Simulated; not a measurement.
# Ta₂C: frozen-core PAW against all-electron methods

```
Ta C
1.0
     3.10590    0.00000    0.00000
    -1.55295    2.68979    0.00000
     0.00000    0.00000    4.94640
Ta C
2 1
Cartesian
  0.0000 1.7932 1.2465
  1.5530 0.8966 3.6999
  0.0000 0.0000 0.0000
```

Atoms are numbered in the order listed.

The structure is an experimental refinement, used without relaxation.

No spin–orbit coupling, which matters for the heavy atoms here.

Levels of theory: DFT, PBE, PAW with the program's default frozen-core files, scalar-relativistic; DFT, PBE, all-electron PAW with datasets made for the crystal, scalar-relativistic; DFT, PBE, all-electron LAPW, scalar-relativistic.

For PAW: a Γ-centred 15×15×8 k mesh, Fermi–Dirac smearing of 0.03 eV, cutoff 420 eV, no spin polarisation. The crystal-made all-electron datasets (AE datasets) take a cutoff of 460 eV at this cell. LAPW targets a basis error of 1 meV/atom. The runs share mesh, smearing and spin set-up. Plane-wave (PAW) pressures include the program's estimate of the Pulay term.

Stress and pressure are positive in compression.

Levels count from the Fermi level.

```tsv
quantity	PAW	AE datasets	LAPW
pressure (GPa)	4.02	4.00	4.00
stress xx (GPa)	4.17	4.16	4.17
stress zz (GPa)	3.72	3.68	3.68
force on Ta1, z (eV/Å)	0.249	0.250	0.250
highest filled level at A (eV)	-0.267	-0.268	-0.268
lowest empty level at A (eV)	2.930	2.926	2.926
highest filled level at Γ (eV)	-0.012	-0.014	-0.014
lowest empty level at Γ (eV)	0.510	0.508	0.508
```

Timing: 3 timed runs behind this (inputs of 3 atoms) took 34 s to 1.8 min of wall time each, on one thread (processor not recorded). Launch command: `dft run input.yaml --threads 1 --pin off --max-ram 3072MiB --backend cpu --events-out ev --progress --plain --runs-dir out`. The program was a development build.
